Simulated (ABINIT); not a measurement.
ZrSeS:

```xyz
3
Lattice="3.7500 0.0000 0.0000 -1.8750 3.2476 0.0000 0.0000 0.0000 6.2348" Properties=species:S:1:pos:R:3 pbc="T T T"
Zr    0.0000    0.0000    0.0780
Se    1.8750    1.0825    4.6972
S     0.0000    2.1651    1.4596
```

The cell comes from a database or a generator and needn't be the stable form of this composition.

- Program: ABINIT 10.8.3 (patched build)
- Task: relaxation of cell and atoms
- Functional: LDA
- Potentials or basis: JTH PAW LDA v2.0
- Cutoff: 544 eV
- k mesh: 8 × 8 × 5
- Occupations: fermi-dirac, width 0.05 eV
- Spin: no spin polarisation

At the start: pressure -4.4 GPa; volume 25.31 Å³/atom.

**Question.** Where does the relaxation end?

**Answer.** Over 12 steps the energy falls by 31.8 meV/atom and the volume is 22.32 Å³/atom (-11.8 %); space group P3m1 (No. 156, to 0.05 Å).

Step by step:
```tsv
step	energy change (eV)	largest force (eV/Å)	pressure (GPa)	volume (Å³)
1	0.0000	0.3364	-4.43	75.93
2	-0.0268	0.1604	-3.25	74.91
3	-0.0676	0.2458	0.03	71.26
4	-0.0741	0.2075	0.20	70.06
5	-0.0775	0.0574	-0.06	69.09
6	-0.0790	0.0264	-0.19	69.29
7	-0.0852	0.0951	-0.41	69.19
8	-0.0926	0.1504	-0.33	68.05
9	-0.0947	0.0964	0.32	66.73
10	-0.0948	0.0816	-0.19	67.15
11	-0.0953	0.0096	0.01	66.99
12	-0.0953	0.0026	0.00	66.96
```

Final structure:
```xyz
3
Lattice="3.6474 0.0000 0.0000 -1.8237 3.1587 0.0000 0.0000 0.0000 5.8114" Properties=species:S:1:pos:R:3 pbc="T T T"
Zr    0.0000    0.0000    0.0772
Se    1.8237    1.0529    4.2600
S     0.0000    2.1058    1.4743
```

Run time: a run of the LDA cell relaxation behind this (3 atoms in its input) took 5 min (wall time) on one thread of AMD EPYC 9R45 (Zen 5). Command: `abinit run.abi > log 2>&1`. The host was shared, so the time is rough.
